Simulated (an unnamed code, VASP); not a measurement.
Given: the input of a run of the unnamed code on KF (Carobbiite).

Contents of input.yaml:

```yaml
crystal:
  lattice:
    - [0.0, 2.67185, 2.67185]
    - [2.67185, 0.0, 2.67185]
    - [2.67185, 2.67185, 0.0]
  atoms:
    - { symbol: K, position: [0.0, 0.0, 0.0] }
    - { symbol: F, position: [0.5, 0.5, 0.5] }
hamiltonian:
  xc: pbesol
  pseudopotentials: { kind: paw }
kpoints:
  mp_grid: { grid: [9, 9, 9] }
scf:
  occupations: { method: fermi_dirac, width: 0.05 }
output:
  forces: true
  stress: true
  eigenvalues: true
relax:
  f_tol: 0.01
  max_steps: 40
  cell: { stress_tol: 0.05 }
```

Potentials or basis: unnamed-code PAW.

Launch:

```sh
$ dft run input.yaml --threads 1 --pin off --max-ram 3584MiB --backend cpu --events-out ev --progress --plain --runs-dir out
```

Question: Translate it to VASP 6.6.1. Potentials there: VASP PAW PBE potentials, release 64 (K_sv, F).

Answer: As run (the cutoff follows the program's own potentials):

INCAR

```
  PREC = Accurate
  ENCUT = 600
  EDIFF = 1E-7
  ISMEAR = -1
  SIGMA = 0.05
  LREAL = F
  LASPH = T
  NELM = 60
  ALGO = Normal
  ISIF = 3
  LWAVE = F
  LCHARG = F
  GGA = PS
  IBRION = 2
  NSW = 60
  EDIFFG = -0.01
```

The input KPOINTS:

```
Automatic mesh
0
Gamma
  9 9 9
```

The input POSCAR:

```
KF
1.0
    0.0000000000      2.6718500000      2.6718500000
    2.6718500000      0.0000000000      2.6718500000
    2.6718500000      2.6718500000      0.0000000000
K F
1 1
Direct
    0.0000000000      0.0000000000      0.0000000000
    0.5000000000      0.5000000000      0.5000000000
```

Potentials or basis: VASP PAW PBE potentials, release 64 (K_sv, F).

Launch:

```sh
$ cat potpaw_PBE.64/K_sv/POTCAR potpaw_PBE.64/F/POTCAR > POTCAR
$ mpirun -np 1 vasp_std > vasp.out
```

Both were run:

|  | VASP | unnamed code | unnamed code less VASP |
| --- | --- | --- | --- |
| gap on the k mesh at the Fermi level, each at its own relaxed structure (eV) | 6.13 | 6.15 | +0.014 |
| relaxed volume (Å³/atom) | 18.69 | 18.70 | +0.005 |
| relaxed cell length with the largest relative difference (Å) | 3.753 | 3.754 | +0.0003 |

Caveats: the PAW data sets were made with another functional, which shifts forces and pressure a little (VASP); an odd mesh through Γ misses points on the zone boundary, where band edges often lie (VASP); odd divisions of the mesh miss points on the zone boundary, where band edges often lie, so the gap on the mesh can be too wide (unnamed code); the plane-wave basis is chosen anew once the cell has moved, so the energies of steps on either side of that aren't comparable (unnamed code); the pressure holds a Pulay correction of +0.3 GPa for the finite cutoff (unnamed code); the PAW data sets come from PBE, with cores solved anew for the run's functional, which leaves a small shift of forces and pressure (unnamed code). A hybrid or GW would open this gap; PBEsol tends to underestimate it.

How long it took:

|  | unnamed code | VASP |
| --- | --- | --- |
| wall time | 2.6 s | not given |
| run on | 1 thread | 1 core |
| processor | Intel Xeon at 2.3 GHz | Intel Xeon 6975P-C (Granite Rapids) |
| launch command | `dft run input.yaml --threads 1 --pin off --max-ram 3584MiB --backend cpu --events-out ev --progress --plain --runs-dir out` | `mpirun -np 1 vasp_std > vasp.out` |

Each run was timed once on a host shared with other jobs, which can slow it. The unnamed code's time covers its whole relaxation, of 3 steps. The unnamed code was a development build. These times show the scale of the cost.
